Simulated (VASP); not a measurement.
# SnS (Cmcm) in VASP: equation of state, part 2 of 2

VASP 6.6.1.

## Step 4: Equation of state, PBEsol, 24.37 Å³/atom (volume scaled by 0.98)

Contents of INCAR:

```
PREC     = Accurate       # precision mode
ENCUT    = 520            # plane-wave cutoff, eV
EDIFF    = 1E-7           # SCF threshold, eV
ISMEAR   = -1             # smearing method
SIGMA    = 0.05           # smearing width, eV
LREAL    = False          # projectors in reciprocal space
LASPH    = True           # aspherical terms in the spheres
NELM     = 80             # most SCF steps
ALGO     = Normal         # electronic algorithm
ISIF     = 2              # what is computed and relaxed
LWAVE    = False          # write WAVECAR
LCHARG   = False          # write CHGCAR
GGA      = PS             # functional
NBANDS   = 28             # bands
```

Contents of KPOINTS:

```
Automatic mesh
0
Gamma
  7 7 7
```

Contents of POSCAR:

```
SnS
1.0
    2.0600801175     -5.7014753493      0.0000000000
    2.0600801175      5.7014753493      0.0000000000
    0.0000000000      0.0000000000      4.1489655983
Sn S
2 2
Direct
    0.1200000000      0.8800000000      0.7500000000
    0.8800000000      0.1200000000      0.2500000000
    0.3490000000      0.6510000000      0.7500000000
    0.6510000000      0.3490000000      0.2500000000
```

Command:

```
> cat potpaw_PBE.64/Sn_d/POTCAR potpaw_PBE.64/S/POTCAR > POTCAR
> mpirun -np 1 vasp_std > vasp.out
```

Results (log left out):

| Quantity | Value |
| --- | --- |
| Free energy | -19.0812 eV |
| Pressure | -3.3 GPa |
| Largest force | 0.383 eV/Å |
| Band gap on the k mesh | 0.71 eV, indirect (least direct gap 0.87 eV) |

Caveat: the PAW data sets were made with another functional, which shifts forces and pressure a little; spin-orbit coupling is left out, which moves the levels of the heavy elements; an odd mesh through Γ misses points on the zone boundary, where band edges often lie; the cell was measured hot, at 905 K.

## Step 5: Equation of state, PBEsol, 25.36 Å³/atom (volume scaled by 1.02)

INCAR is that of step 4.

KPOINTS is that of step 4.

Contents of POSCAR:

```
SnS
1.0
    2.0877354996     -5.7780143529      0.0000000000
    2.0877354996      5.7780143529      0.0000000000
    0.0000000000      0.0000000000      4.2046630578
Sn S
2 2
Direct
    0.1200000000      0.8800000000      0.7500000000
    0.8800000000      0.1200000000      0.2500000000
    0.3490000000      0.6510000000      0.7500000000
    0.6510000000      0.3490000000      0.2500000000
```

Command:

```
> cat potpaw_PBE.64/Sn_d/POTCAR potpaw_PBE.64/S/POTCAR > POTCAR
> mpirun -np 1 vasp_std > vasp.out
```

It converged, with:

```
Free energy            : -18.9760 eV
Pressure               : -5.2 GPa
Largest force          : 0.586 eV/Å
Band gap on the k mesh : 0.85 eV, indirect (least direct gap 0.95 eV)
```

Caveat: the PAW data sets were made with another functional, which shifts forces and pressure a little; spin-orbit coupling is left out, which moves the levels of the heavy elements; an odd mesh through Γ misses points on the zone boundary, where band edges often lie; the cell was measured hot, at 905 K.

## Step 6: Equation of state, PBEsol, 25.86 Å³/atom (volume scaled by 1.04)

INCAR is that of step 5.

KPOINTS is that of step 5.

Contents of POSCAR:

```
SnS
1.0
    2.1012926035     -5.8155349779      0.0000000000
    2.1012926035      5.8155349779      0.0000000000
    0.0000000000      0.0000000000      4.2319668298
Sn S
2 2
Direct
    0.1200000000      0.8800000000      0.7500000000
    0.8800000000      0.1200000000      0.2500000000
    0.3490000000      0.6510000000      0.7500000000
    0.6510000000      0.3490000000      0.2500000000
```

Potentials or basis: VASP PAW PBE potentials, release 64 (Sn_d, S).

Command:

```
> cat potpaw_PBE.64/Sn_d/POTCAR potpaw_PBE.64/S/POTCAR > POTCAR
> mpirun -np 1 vasp_std > vasp.out
```

Hardware: 1 thread of AMD EPYC 9R45 (Zen 5), shared host.

It converged, with:

```
Free energy            : -18.9075 eV
Pressure               : -6.0 GPa
Largest force          : 0.677 eV/Å
Band gap on the k mesh : 0.90 eV, indirect (least direct gap 0.98 eV)
```

Caveat: the PAW data sets were made with another functional, which shifts forces and pressure a little; spin-orbit coupling is left out, which moves the levels of the heavy elements; an odd mesh through Γ misses points on the zone boundary, where band edges often lie; the cell was measured hot, at 905 K.

## Step 7: Equation of state, PBEsol, 26.35 Å³/atom (volume scaled by 1.06)

INCAR is that of step 6.

KPOINTS is that of step 6.

Contents of POSCAR:

```
SnS
1.0
    2.1146769937     -5.8525776007      0.0000000000
    2.1146769937      5.8525776007      0.0000000000
    0.0000000000      0.0000000000      4.2589227593
Sn S
2 2
Direct
    0.1200000000      0.8800000000      0.7500000000
    0.8800000000      0.1200000000      0.2500000000
    0.3490000000      0.6510000000      0.7500000000
    0.6510000000      0.3490000000      0.2500000000
```

Command:

```
> cat potpaw_PBE.64/Sn_d/POTCAR potpaw_PBE.64/S/POTCAR > POTCAR
> mpirun -np 1 vasp_std > vasp.out
```

Hardware: 1 thread of AMD EPYC 9R45 (Zen 5), shared host.

The run converged. Its results:

```yaml
Free_energy: -18.8300 eV
Pressure: -6.6 GPa
Largest_force: 0.762 eV/Å
Band_gap_on_the_k_mesh: 0.94 eV, indirect (least direct gap 1.01 eV)
```

Caveat: the PAW data sets were made with another functional, which shifts forces and pressure a little; spin-orbit coupling is left out, which moves the levels of the heavy elements; an odd mesh through Γ misses points on the zone boundary, where band edges often lie; the cell was measured hot, at 905 K.

## Step 8: Equation of state, PBEsol

Potentials or basis: VASP PAW PBE potentials, release 64 (Sn_d, S).

No new run: the results of the series are fitted here.

Results:

- Equilibrium volume: 23.02 Å³/atom (rough: see the caveat)
- Bulk modulus at fixed shape and positions: 65 GPa (rough)

Energy against volume, from the lowest point:
```
volume (Å³/atom)  energy (meV/atom)
          23.371               0.00
          23.869               4.91
          24.366              13.41
          24.863              25.12
          25.360              39.70
          25.858              56.82
          26.355              76.21
```

Caveat: the minimum lies near or beyond the end of the volumes run; the cell was scaled at fixed shape and fractional positions, which overstates the stiffness of a crystal with free parameters, most of all of layers and chains; the PAW data sets were made with another functional, which shifts forces and pressure a little; the cell was measured hot, at 905 K.
